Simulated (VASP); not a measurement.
# Si (Pm-3m) in VASP: single point with PBE

Aim: the single point of Si with PBE.

All numbers are computed with VASP 6.6.1; they aren't measurements. Logs are shortened: lines on timing, memory, paths and dates and some standing lists are left out, and cuts for length are marked.

## 1. The cell of the first run

Symmetry: Pm-3m, No. 221, cubic system. The conventional cell has a = 4.077 Å, b = 4.077 Å, c = 4.077 Å, α = 90.00°, β = 90.00°, γ = 90.00°. Within 3.8 Å of Si (site symmetry 4/mmm) lie 8 Si at 2.88 Å.

## 2. Single point, PBE

The input, INCAR:

```
PREC     = Accurate       # precision mode
ENCUT    = 500            # plane-wave cutoff, eV
EDIFF    = 1E-6           # SCF threshold, eV
ISMEAR   = -1             # smearing method
SIGMA    = 0.1            # smearing width, eV
LREAL    = F              # projectors in reciprocal space
LASPH    = T              # aspherical terms in the spheres
NELM     = 120            # most SCF steps
ALGO     = Normal         # electronic algorithm
ISIF     = 2              # what is computed and relaxed
LWAVE    = F              # write WAVECAR
LCHARG   = F              # write CHGCAR
GGA      = PE             # functional
NBANDS   = 13             # bands
GGA_COMPAT= F
```

The input, KPOINTS:

```
Automatic mesh
0
Gamma
  6 6 6
```

The input, POSCAR:

```
Si
1.0
    4.0773390000      0.0000000000      0.0000000000
    0.0000000000      4.0773390000      0.0000000000
    0.0000000000      0.0000000000      4.0773390000
Si
3
Direct
    0.0000000000      0.5000000000      0.5000000000
    0.5000000000      0.0000000000      0.5000000000
    0.5000000000      0.5000000000      0.0000000000
```

Potentials or basis: VASP PAW PBE potentials, release 64 (Si).

The run is started by

```console
$ cat potpaw_PBE.64/Si/POTCAR > POTCAR
$ mpirun -np 1 vasp_std > vasp.out
```

OUTCAR:

```text
PREC = Accurate
   ENCUT = 500
   EDIFF = 1E-6
   ISMEAR = -1
   LREAL = F
   LASPH = T
   NELM = 120
   ISIF = 2
   GGA = PE

 ion  position               nearest neighbor table
   1  0.000  0.500  0.500-   2 2.88   3 2.88   3 2.88   2 2.88   2 2.88   3 2.88   3 2.88   2 2.88

   2  0.500  0.000  0.500-   1 2.88   3 2.88   3 2.88   1 2.88   3 2.88   3 2.88   1 2.88   1 2.88

   3  0.500  0.500  0.000-   1 2.88   2 2.88   1 2.88   2 2.88   2 2.88   2 2.88   1 2.88   1 2.88

  LATTYP: Found a simple cubic cell.
 ALAT       =     4.0773390000

  Lattice vectors:

 A1 = (   4.0773390000,   0.0000000000,   0.0000000000)
 A2 = (   0.0000000000,   4.0773390000,   0.0000000000)
 A3 = (   0.0000000000,   0.0000000000,   4.0773390000)

Analysis of symmetry for initial positions (statically):
=====================================================================
 Subroutine PRICEL returns:
 Original cell was already a primitive cell.

 Routine SETGRP: Setting up the symmetry group for a
 simple cubic supercell.

 Subroutine GETGRP returns: Found 48 space group operations
 (whereof 48 operations were pure point group operations)
 out of a pool of 48 trial point group operations.

The static configuration has the point symmetry O_h .

Analysis of symmetry for dynamics (positions and initial velocities):
=====================================================================
 Subroutine PRICEL returns:
 Original cell was already a primitive cell.

 Routine SETGRP: Setting up the symmetry group for a
 simple cubic supercell.

 Subroutine GETGRP returns: Found 48 space group operations
 (whereof 48 operations were pure point group operations)
 out of a pool of 48 trial point group operations.

The dynamic configuration has the point symmetry O_h .

 Subroutine INISYM returns: Found 48 space group operations
 (whereof 48 operations are pure point group operations),
 and found     1 'primitive' translations

----------------------------------------------------------------------------------------

                                     Primitive cell

  volume of cell :      67.7845

  direct lattice vectors                    reciprocal lattice vectors
     4.077339000  0.000000000  0.000000000     0.245257998  0.000000000  0.000000000
     0.000000000  4.077339000  0.000000000     0.000000000  0.245257998  0.000000000
     0.000000000  0.000000000  4.077339000     0.000000000  0.000000000  0.245257998

  length of vectors
     4.077339000  4.077339000  4.077339000     0.245257998  0.245257998  0.245257998

[... 89 lines left out ...]
   NUPDOWN=      -1.0000    fix difference up-down
   EMIN   =  10.00;   EMAX   =-10.00  energy-range for DOS
   EFERMI =   0.00;   METHOD = LEGACY
   ISMEAR =    -1;   SIGMA  =   0.10  broadening in eV -4-tet -1-fermi 0-gaus
   EFERMI_NEDOS =   21; number of points for ismear=-14 and -15
   IALGO  =     38    algorithm
   IMIX   =      4    mixing-type and parameters
     AMIX     =   0.40;   BMIX     =  1.00
     AMIX_MAG =   1.60;   BMIX_MAG =  1.00
  volume/ion in A,a.u.               =      22.59       152.48
  Fermi-wavevector in a.u.,A,eV,Ry     =   0.919232  1.737096 11.496750  0.844987
  Thomas-Fermi vector in A             =   2.044403
   LORBIT       =      0    0 simple, 1 ext, 2 COOP (PROOUT), +10 PAW based schemes
   GGA     = PE    functional components
   LHFCALC =     F    Hartree Fock is set to
   AEXX    =    0.0000 exact exchange contribution
   IVDW    =     0    specifies the selected vdW correction
   LEPSILON=     F    determine dielectric tensor
   LRPA    =     F    only Hartree local field effects (RPA)
 non-spin polarized calculation
  energy-cutoff  :      500.00
  volume of cell :       67.78
 maximum number of plane-waves:      1750
 NGX is ok and might be reduce to    30
   NGX = 15   NGY = 15   NGZ = 15

 number of electron      12.0000001 magnetization

 Free energy of the ion-electron system (eV)
  ---------------------------------------------------
  ext. energy  EPLUGINS =         0.00000000
  ---------------------------------------------------
  free energy    TOTEN  =       -13.96053360 eV

  energy without entropy =      -13.90942605  energy(sigma->0) =      -13.93497983

 E-fermi :   4.8748     XC(G=0):  -9.2349

 val. band max:        4.8698996620   @ k =   0.5000   0.5000   0.0000
 cond. band min:       4.9624498863   @ k =   0.1667   0.1667   0.1667
 fundamental gap:      0.0925502243
 Fermi energy:         4.8748266932

 k-point     1 :       0.0000    0.0000    0.0000
  band No.  band energies     occupation
      1      -6.3424      2.00000
      2       1.3422      2.00000
      3       1.3422      2.00000
      4       2.1297      2.00000
      5       2.1297      2.00000
      6       2.1297      2.00000
      7       6.7858      0.00000
      8       8.6046      0.00000
      9       8.6046      0.00000
     10       8.6046      0.00000
     11      11.4128      0.00000
     12      11.4129      0.00000
     13      11.4163      0.00000
[... 290 lines left out ...]
  band No.  band energies     occupation
      1      -1.5063      2.00000
      2      -1.5063      2.00000
      3      -1.5063      2.00000
      4      -0.6945      2.00000
      5       1.6376      2.00000
      6       1.6376      2.00000
      7       1.6376      2.00000
      8       7.0945      0.00000
      9      12.4345      0.00000
     10      12.4345      0.00000
     11      13.0052      0.00000
     12      13.0052      0.00000
     13      13.0052      0.00000

------------------------ aborting loop because EDIFF is reached ----------------------------------------

  FORCE on cell =-STRESS in cart. coord.  units (eV):
  Direction    XX          YY          ZZ          XY          YZ          ZX
  --------------------------------------------------------------------------------------
  -------------------------------------------------------------------------------------
  Total       -5.5733812     -5.5733812     -5.5733812      0.0000000      0.0000000      0.0000000
  in kB     -131.7342991   -131.7342991   -131.7342991      0.0000000      0.0000000      0.0000000
  external PRESSURE =    -131.7342991 kB  Pullay stress =       0.0000000 kB

 VOLUME and BASIS-vectors are now :
 -----------------------------------------------------------------------------
  energy-cutoff  :      500.00
  volume of cell :       67.78
      direct lattice vectors                 reciprocal lattice vectors
     4.077339000  0.000000000  0.000000000     0.245257998  0.000000000  0.000000000
     0.000000000  4.077339000  0.000000000     0.000000000  0.245257998  0.000000000
     0.000000000  0.000000000  4.077339000     0.000000000  0.000000000  0.245257998

 POSITION                                       TOTAL-FORCE (eV/Angst)
 -----------------------------------------------------------------------------------
      0.00000      2.03867      2.03867         0.000000      0.000000      0.000000
      2.03867      0.00000      2.03867         0.000000      0.000000      0.000000
      2.03867      2.03867      0.00000         0.000000      0.000000      0.000000
 -----------------------------------------------------------------------------------
    total drift:                               -0.000000      0.000000     -0.000000

  FREE ENERGIE OF THE ION-ELECTRON SYSTEM (eV)
  ---------------------------------------------------
  free  energy   TOTEN  =       -13.9605335963 eV

  energy  without entropy=      -13.9094260544  energy(sigma->0) =      -13.93497983
```

OSZICAR:

```text
N       E                     dE             d eps       ncg     rms          rms(c)
DAV:   1     0.161621084850E+02    0.16162E+02   -0.44522E+03   520   0.725E+02
DAV:   2    -0.127515183507E+02   -0.28914E+02   -0.27042E+02   653   0.983E+01
DAV:   3    -0.139741278787E+02   -0.12226E+01   -0.12121E+01   703   0.189E+01
DAV:   4    -0.139859407172E+02   -0.11813E-01   -0.11811E-01   605   0.237E+00
DAV:   5    -0.139861345189E+02   -0.19380E-03   -0.19380E-03   670   0.286E-01    0.274E+00
DAV:   6    -0.139657026704E+02    0.20432E-01   -0.18816E-02   585   0.644E-01    0.154E+00
DAV:   7    -0.139597577113E+02    0.59450E-02   -0.32075E-02   550   0.845E-01    0.195E-01
DAV:   8    -0.139604445506E+02   -0.68684E-03   -0.24172E-03   590   0.266E-01    0.447E-02
DAV:   9    -0.139605204274E+02   -0.75877E-04   -0.18960E-04   615   0.744E-02    0.402E-02
DAV:  10    -0.139605325438E+02   -0.12116E-04   -0.27354E-05   585   0.287E-02    0.341E-03
DAV:  11    -0.139605337114E+02   -0.11676E-05   -0.15540E-06   610   0.649E-03    0.222E-03
DAV:  12    -0.139605335963E+02    0.11510E-06   -0.73303E-07   505   0.419E-03
   1 F= -.13960534E+02 E0= -.13934980E+02  d E =-.511075E-01
```

stdout:

```text
POSCAR found type information on POSCAR Si
 POSCAR found :  1 types and       3 ions
 scaLAPACK will be used
 LDA part: xc-table for (Slater+PW92), standard interpolation
 POSCAR, INCAR and KPOINTS ok, starting setup
 FFT: planning ... GRIDC
 FFT: planning ... GRID_SOFT
 FFT: planning ... GRID
 WAVECAR not read
 entering main loop
```

Wall time 14 s (1 thread of Intel Xeon Platinum 8488C (Sapphire Rapids), shared host); peak memory 0.15 GiB.

What came out:

```
Free energy            : -13.9605 eV
Pressure               : -13.2 GPa
Band gap on the k mesh : zero (band 6 reaches 5.34 eV, above the bottom of band 7 at 1.64 eV)
```
